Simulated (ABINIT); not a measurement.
# BeSe (F-43m) in ABINIT: further runs, part 2 of 2

ABINIT 10.8.3 (patched build). Earlier steps stand in the parts before.

## (5) Equation of state, PBE

Contents of run.abi:

```
# Datasets: one volume each
ndtset 7
getwfk -1
scalecart1 3*0.9795861087
scalecart2 3*0.9864848297
scalecart3 3*0.9932883884
scalecart4 3*1.0000000000
scalecart5 3*1.0066227096
scalecart6 3*1.0131594038
scalecart7 3*1.0196128224

# Pseudopotentials
pp_dirpath "./"
pseudos "Se_ONCV_PBE-1.2.upf, Be_ONCV_PBE-1.2.upf"

# Structure
acell 6.7747274576 6.7747274576 6.7747274576
rprim
     0.0000000000     0.7071067812     0.7071067812
     0.7071067812     0.0000000000     0.7071067812
     0.7071067812     0.7071067812     0.0000000000
ntypat 2
znucl 34 4
natom 2
typat 1 2
xred
     0.7500000000     0.7500000000     0.7500000000
     0.0000000000     0.0000000000     0.0000000000

# Plane-wave basis
ecut 707.496042 eV

# k points
kptopt 1
ngkpt 7 7 7
nshiftk 1
shiftk 0.0 0.0 0.0

# Exchange and correlation
ixc 11

# Bands and occupations
nband 9
occopt 3
tsmear 0.05 eV

# SCF cycle
nstep 100
tolvrs 1.0e-10

# Output
iomode 3
prtwf 1
prtden 0
prteig 0
prtebands 0
enunit 2
```

Potentials or basis: SG15 NC PBE v1.2.

Command:

```bash
> abinit run.abi > log 2>&1
```

run.abo:

```text
.Version 10.8.3 of ABINIT
 DATASET    1 : space group F-4 3 m (#216); Bravais cF (face-center cubic)
================================================================================
 Values of the parameters that define the memory need for DATASET  1.
     intxc =       0    ionmov =       0      iscf =       7    lmnmax =       6
     lnmax =       6     mgfft =      32  mpssoang =       3    mqgrid =    3001
     natom =       2  nloc_mem =       1    nspden =       1   nspinor =       1
    nsppol =       1      nsym =      24    n1xccc =       0    ntypat =       2
    occopt =       3   xclevel =       2
       mpw =        1326          nfft =       32768          nkpt =          20
================================================================================
================================================================================
[... 61 lines left out ...]
 DATASET    7 : space group F-4 3 m (#216); Bravais cF (face-center cubic)
================================================================================
 Values of the parameters that define the memory need for DATASET  7.
     intxc =       0    ionmov =       0      iscf =       7    lmnmax =       6
     lnmax =       6     mgfft =      32  mpssoang =       3    mqgrid =    3001
     natom =       2  nloc_mem =       1    nspden =       1   nspinor =       1
    nsppol =       1      nsym =      24    n1xccc =       0    ntypat =       2
    occopt =       3   xclevel =       2
       mpw =        1492          nfft =       32768          nkpt =          20
================================================================================
================================================================================

--------------------------------------------------------------------------------
------------- Echo of variables that govern the present computation ------------
--------------------------------------------------------------------------------
 -outvars: echo values of preprocessed input variables --------
            acell      6.7747274576E+00  6.7747274576E+00  6.7747274576E+00 Bohr
              amu      7.89600000E+01  9.01218200E+00
             ecut      2.60000000E+01 Hartree
           enunit           2
           getwfk          -1
              ixc          11
           jdtset        1    2    3    4    5    6    7
         kptrlatt        7    0    0      0    7    0      0    0    7
          kptrlen1     4.64550024E+01
          kptrlen2     4.67821610E+01
[... 125 lines left out ...]
--------------------------------------------------------------------------------

================================================================================

--- !BeginCycle
iteration_state: {dtset: 1, }
solver: {iscf: 7, nstep: 100, nline: 4, wfoptalg: 0, }
tolerances: {tolvrs: 1.00E-10, }
...
[... 1072 lines left out ...]
-Cartesian components of stress tensor (GPa)         [Pressure=  4.6812E-01 GPa]
- sigma(1 1)= -4.68123095E-01  sigma(3 2)=  0.00000000E+00
- sigma(2 2)= -4.68123095E-01  sigma(3 1)=  0.00000000E+00
- sigma(3 3)= -4.68123095E-01  sigma(2 1)=  0.00000000E+00

== END DATASET(S) ==============================================================
================================================================================

 -outvars: echo values of variables after computation  --------
            acell      6.7747274576E+00  6.7747274576E+00  6.7747274576E+00 Bohr
           etotal1    -2.2812214414E+01
           etotal2    -2.2813856371E+01
           etotal3    -2.2815152812E+01
           etotal4    -2.2816132632E+01
           etotal5    -2.2816824410E+01
           etotal6    -2.2817253823E+01
           etotal7    -2.2817444570E+01
            fcart1    -0.0000000000E+00 -0.0000000000E+00 -0.0000000000E+00
                      -0.0000000000E+00 -0.0000000000E+00 -0.0000000000E+00
            fcart2     1.1128635879E-31  1.1128635879E-31 -3.3385907636E-31
                      -1.1128635879E-31 -1.1128635879E-31  3.3385907636E-31
            fcart3     2.2104819905E-31  2.2104819905E-31 -6.6314459714E-31
                      -2.2104819905E-31 -2.2104819905E-31  6.6314459714E-31
            fcart4    -8.7825843756E-31 -4.8171495329E-48  8.7825843756E-31
                       8.7825843756E-31  4.8171495329E-48 -8.7825843756E-31
            fcart5     0.0000000000E+00  0.0000000000E+00  0.0000000000E+00
                       0.0000000000E+00  0.0000000000E+00  0.0000000000E+00
[... 38 lines left out ...]
                       0.0000000000E+00  0.0000000000E+00  0.0000000000E+00
           xangst1     3.7248761759E+00  3.7248761759E+00  3.7248761759E+00
                       0.0000000000E+00  0.0000000000E+00  0.0000000000E+00
           xangst2     3.7511085625E+00  3.7511085625E+00  3.7511085625E+00
                       0.0000000000E+00  0.0000000000E+00  0.0000000000E+00
           xangst3     3.7769790944E+00  3.7769790944E+00  3.7769790944E+00
                       0.0000000000E+00  0.0000000000E+00  0.0000000000E+00
           xangst4     3.8024999975E+00  3.8024999975E+00  3.8024999975E+00
                       0.0000000000E+00  0.0000000000E+00  0.0000000000E+00
           xangst5     3.8276828508E+00  3.8276828508E+00  3.8276828508E+00
                       0.0000000000E+00  0.0000000000E+00  0.0000000000E+00
           xangst6     3.8525386304E+00  3.8525386304E+00  3.8525386304E+00
                       0.0000000000E+00  0.0000000000E+00  0.0000000000E+00
           xangst7     3.8770777546E+00  3.8770777546E+00  3.8770777546E+00
                       0.0000000000E+00  0.0000000000E+00  0.0000000000E+00
             xred      7.5000000000E-01  7.5000000000E-01  7.5000000000E-01
                       0.0000000000E+00  0.0000000000E+00  0.0000000000E+00
 Calculation completed.
```

What came out:

```yaml
Equilibrium_volume: "17.39 Å³/atom (rough: see the caveat)"
Bulk_modulus: 75 GPa (rough)
```

Energy against volume, from the lowest point:
| volume (Å³/atom) | energy (meV/atom) |
| --- | --- |
| 15.313 | 71.16 |
| 15.639 | 48.82 |
| 15.965 | 31.18 |
| 16.290 | 17.85 |
| 16.616 | 8.44 |
| 16.942 | 2.60 |
| 17.268 | 0.00 |

Caveat: pressures at fixed basis lie under the slope of the energies; the minimum lies near or beyond the end of the volumes run.

## (6) Equation of state, PBE

run.abi: that of step 5 with these lines changed.

```diff
@@ -13,3 +13,3 @@
 pp_dirpath "./"
-pseudos "Se_ONCV_PBE-1.2.upf, Be_ONCV_PBE-1.2.upf"
+pseudos "Se.upf, Be.upf"
 
@@ -30,3 +30,3 @@
 # Plane-wave basis
-ecut 707.496042 eV
+ecut 1795.951492 eV
 
@@ -42,3 +42,3 @@
 # Bands and occupations
-nband 9
+nband 14
 occopt 3
```

Potentials or basis: unnamed-code NC PBE.

Command:

```bash
> abinit run.abi > log 2>&1
```

run.abo:

```text
[... set-up lines left out ...]
 ETOT  1  -135.00799887452    -1.350E+02 2.777E+00 5.294E+01
 ETOT  2  -135.67150246485    -6.635E-01 2.173E-02 2.871E+01
 ETOT  3  -135.67333246646    -1.830E-03 3.370E-03 1.996E+00
 ETOT  4  -135.67345518304    -1.227E-04 1.048E-03 5.374E-02
 ETOT  5  -135.67345902432    -3.841E-06 1.105E-04 7.617E-04
 ETOT  6  -135.67345904836    -2.405E-08 3.305E-05 1.113E-04
 ETOT  7  -135.67345905356    -5.200E-09 3.811E-06 1.250E-06
 ETOT  8  -135.67345905360    -4.010E-11 1.094E-06 8.106E-09
 ETOT  9  -135.67345905360    -1.137E-12 1.352E-07 4.514E-10
 ETOT 10  -135.67345905360     2.700E-12 3.791E-08 7.233E-12

 At SCF step   10       vres2   =  7.23E-12 < tolvrs=  1.00E-10 =>converged.

 Cartesian components of stress tensor (hartree/bohr^3)
  sigma(1 1)= -4.07431351E-04  sigma(3 2)=  0.00000000E+00
  sigma(2 2)= -4.07431351E-04  sigma(3 1)=  0.00000000E+00
  sigma(3 3)= -4.07431351E-04  sigma(2 1)=  0.00000000E+00

--- !ResultsGS
iteration_state: {dtset: 1, }
comment   : Summary of ground state results
lattice_vectors:
- [  0.0000000,   4.6926639,   4.6926639, ]
- [  4.6926639,   0.0000000,   4.6926639, ]
- [  4.6926639,   4.6926639,   0.0000000, ]
lattice_lengths: [   6.63643,    6.63643,    6.63643, ]
lattice_angles: [ 60.000,  60.000,  60.000, ] # degrees, (23, 13, 12)
lattice_volume:   2.0667519E+02
convergence: {deltae:  2.700E-12, res2:  7.233E-12, residm:  3.791E-08, diffor: null, }
etotal    :  -1.35673459E+02
[... 1028 lines left out ...]
kinetic             :  8.92701987373972E+01
hartree             :  3.94914194263590E+01
xc                  : -2.68946519056916E+01
Ewald energy        : -6.90835876426469E+01
psp_core            :  2.29667219684761E+00
local_psp           : -1.13797146716671E+02
non_local_psp       : -5.69614263135698E+01
internal            : -1.35678522217975E+02
'-kT*entropy'       : -2.93457211221166E-15
total_energy        : -1.35678522217975E+02
total_energy_eV     : -3.69200067335723E+03
band_energy         : -2.29669580313068E+01
...

 Cartesian components of stress tensor (hartree/bohr^3)
  sigma(1 1)= -1.27654179E-05  sigma(3 2)=  0.00000000E+00
  sigma(2 2)= -1.27654179E-05  sigma(3 1)=  0.00000000E+00
  sigma(3 3)= -1.27654179E-05  sigma(2 1)=  0.00000000E+00

-Cartesian components of stress tensor (GPa)         [Pressure=  3.7557E-01 GPa]
- sigma(1 1)= -3.75571560E-01  sigma(3 2)=  0.00000000E+00
- sigma(2 2)= -3.75571560E-01  sigma(3 1)=  0.00000000E+00
- sigma(3 3)= -3.75571560E-01  sigma(2 1)=  0.00000000E+00

== END DATASET(S) ==============================================================
================================================================================

 -outvars: echo values of variables after computation  --------
            acell      6.7747274576E+00  6.7747274576E+00  6.7747274576E+00 Bohr
           etotal1    -1.3567345905E+02
           etotal2    -1.3567506805E+02
           etotal3    -1.3567633247E+02
           etotal4    -1.3567728341E+02
           etotal5    -1.3567794879E+02
           etotal6    -1.3567835413E+02
           etotal7    -1.3567852222E+02
            fcart1     5.7379886776E-29  5.7379886776E-29 -1.7213966033E-28
                      -5.7379886776E-29 -5.7379886776E-29  1.7213966033E-28
            fcart2     1.1128635879E-31  1.1128635879E-31 -3.3385907636E-31
                      -1.1128635879E-31 -1.1128635879E-31  3.3385907636E-31
            fcart3    -4.5270671165E-28 -4.5248566345E-28  1.3581201349E-27
                       4.5270671165E-28  4.5248566345E-28 -1.3581201349E-27
            fcart4    -1.0978230470E-31 -5.4891152348E-32  2.1956460939E-31
                       1.0978230470E-31  5.4891152348E-32 -2.1956460939E-31
            fcart5    -2.2346400511E-28 -2.2346400511E-28  6.7039201533E-28
                       2.2346400511E-28  2.2346400511E-28 -6.7039201533E-28
            fcart6     1.1095695266E-28  1.1095695266E-28 -3.3287085799E-28
                      -1.1095695266E-28 -1.1095695266E-28  3.3287085799E-28
            fcart7    -0.0000000000E+00 -0.0000000000E+00 -0.0000000000E+00
                      -0.0000000000E+00 -0.0000000000E+00 -0.0000000000E+00
            rprim1     0.0000000000E+00  6.9267198023E-01  6.9267198023E-01
                       6.9267198023E-01  0.0000000000E+00  6.9267198023E-01
                       6.9267198023E-01  6.9267198023E-01  0.0000000000E+00
            rprim2     0.0000000000E+00  6.9755011263E-01  6.9755011263E-01
                       6.9755011263E-01  0.0000000000E+00  6.9755011263E-01
                       6.9755011263E-01  6.9755011263E-01  0.0000000000E+00
            rprim3     0.0000000000E+00  7.0236095512E-01  7.0236095512E-01
                       7.0236095512E-01  0.0000000000E+00  7.0236095512E-01
                       7.0236095512E-01  7.0236095512E-01  0.0000000000E+00
[... 16 lines left out ...]
           strten3    -2.5063897019E-04 -2.5063897019E-04 -2.5063897019E-04
                       0.0000000000E+00  0.0000000000E+00  0.0000000000E+00
           strten4    -1.8263898627E-04 -1.8263898627E-04 -1.8263898627E-04
                       0.0000000000E+00  0.0000000000E+00  0.0000000000E+00
           strten5    -1.2069465732E-04 -1.2069465732E-04 -1.2069465732E-04
                       0.0000000000E+00  0.0000000000E+00  0.0000000000E+00
           strten6    -6.4241558089E-05 -6.4241558089E-05 -6.4241558089E-05
                       0.0000000000E+00  0.0000000000E+00  0.0000000000E+00
           strten7    -1.2765417867E-05 -1.2765417867E-05 -1.2765417867E-05
                       0.0000000000E+00  0.0000000000E+00  0.0000000000E+00
           xangst1     3.7248761759E+00  3.7248761759E+00  3.7248761759E+00
                       0.0000000000E+00  0.0000000000E+00  0.0000000000E+00
           xangst2     3.7511085625E+00  3.7511085625E+00  3.7511085625E+00
                       0.0000000000E+00  0.0000000000E+00  0.0000000000E+00
           xangst3     3.7769790944E+00  3.7769790944E+00  3.7769790944E+00
                       0.0000000000E+00  0.0000000000E+00  0.0000000000E+00
           xangst4     3.8024999975E+00  3.8024999975E+00  3.8024999975E+00
                       0.0000000000E+00  0.0000000000E+00  0.0000000000E+00
           xangst5     3.8276828508E+00  3.8276828508E+00  3.8276828508E+00
                       0.0000000000E+00  0.0000000000E+00  0.0000000000E+00
           xangst6     3.8525386304E+00  3.8525386304E+00  3.8525386304E+00
                       0.0000000000E+00  0.0000000000E+00  0.0000000000E+00
           xangst7     3.8770777546E+00  3.8770777546E+00  3.8770777546E+00
                       0.0000000000E+00  0.0000000000E+00  0.0000000000E+00
             xred      7.5000000000E-01  7.5000000000E-01  7.5000000000E-01
                       0.0000000000E+00  0.0000000000E+00  0.0000000000E+00
 Calculation completed.
```

Results:

* Equilibrium volume: 17.35 Å³/atom (rough: see the caveat)
* Bulk modulus: 75 GPa (rough)

Energy against volume, from the lowest point:
| volume (Å³/atom) | energy (meV/atom) |
| --- | --- |
| 15.313 | 68.89 |
| 15.639 | 47.00 |
| 15.965 | 29.79 |
| 16.290 | 16.85 |
| 16.616 | 7.80 |
| 16.942 | 2.29 |
| 17.268 | 0.00 |

Caveat: pressures at fixed basis lie under the slope of the energies; the minimum lies near or beyond the end of the volumes run.
